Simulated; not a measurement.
# FeSi₂ (P4/mmm) under compression and expansion

```
Fe Si
1.0
     2.68400    0.00000    0.00000
     0.00000    2.68400    0.00000
     0.00000    0.00000    5.12800
Fe Si
1 2
Direct
  0.00000 0.00000 0.00000
  0.50000 0.50000 0.27000
  0.50000 0.50000 0.73000
```

The reference geometry is a structure as deposited in COD; nothing is relaxed.

The runs share PBE, 11×11×6 k mesh, Fermi–Dirac smearing of 0.03 eV. PAW means the program on its default frozen-core files; LAPW is all-electron LAPW. Site moments are integrated in spheres about the atoms, whose radii differ between the methods. Start moments of the first PAW run (μB): Fe1 3.

The cell shown is scaled evenly to other volumes, and every spin-polarised run starts from the same moments.

```
V/V₀  Å³/atom  M PAW (μB/cell)  M LAPW (μB/cell)  largest site moment, PAW (μB)  P PAW (GPa)  P LAPW (GPa)  F − F(unpolarised), PAW (meV/atom)
0.66     8.13             0.00                 –                           0.00        207.2             –                                   0
0.74     9.11             0.00                 –                           0.00        120.4             –                                   0
 0.8     9.85             0.00                 –                           0.00            ?             –                                   0
0.86    10.59             0.00              0.00                           0.00         46.4          46.4                                   0
0.92    11.33             0.00              0.00                           0.00         24.1          24.1                                   0
0.96    11.82             0.00              0.00                           0.00         12.8          12.8                                   0
   1    12.31             0.00              0.00                           0.00          3.6           3.6                                   0
1.04    12.81             0.00                 –                           0.00            ?             –                                   0
 1.1    13.55             0.17                 –                           0.19        -11.8             –                                  -1
1.25    15.39             0.14                 –                           0.18            ?             –                                  -1
```

Q: Fill in "P PAW (GPa)" for the row "1.25".

A: -23.0.

Q: What belongs in the row "0.8", column "P PAW (GPa)"?

A: 77.2.

Q: What belongs in the row "1.04", column "P PAW (GPa)"?

A: -3.8.

The moments are gone at V/V₀ = 1.04 (-4 GPa) and below, and present from 1.1 (-12 GPa) upwards, where the largest is 0.19 μB at first.

Under strong compression frozen cores are worth checking against an all-electron run. The runs typed with the search for lower states off end where their start leads. None of this fixes the real material's magnetic order: only patterns that fit the cell were computed, at zero temperature, with a functional that can overstate moments.

Cost: 24 timed runs behind this (inputs of 3 atoms) needed 0.83 to 35 s of wall time each (median 3.5 s), on 2 threads of Intel Xeon Platinum 8488C (Sapphire Rapids). Launch command: `dft run input.yaml --threads 2 --pin off --max-ram 6144MiB --backend cpu --events-out ev --progress --plain --runs-dir out`. The hosts were shared with other jobs. The program was a development build.
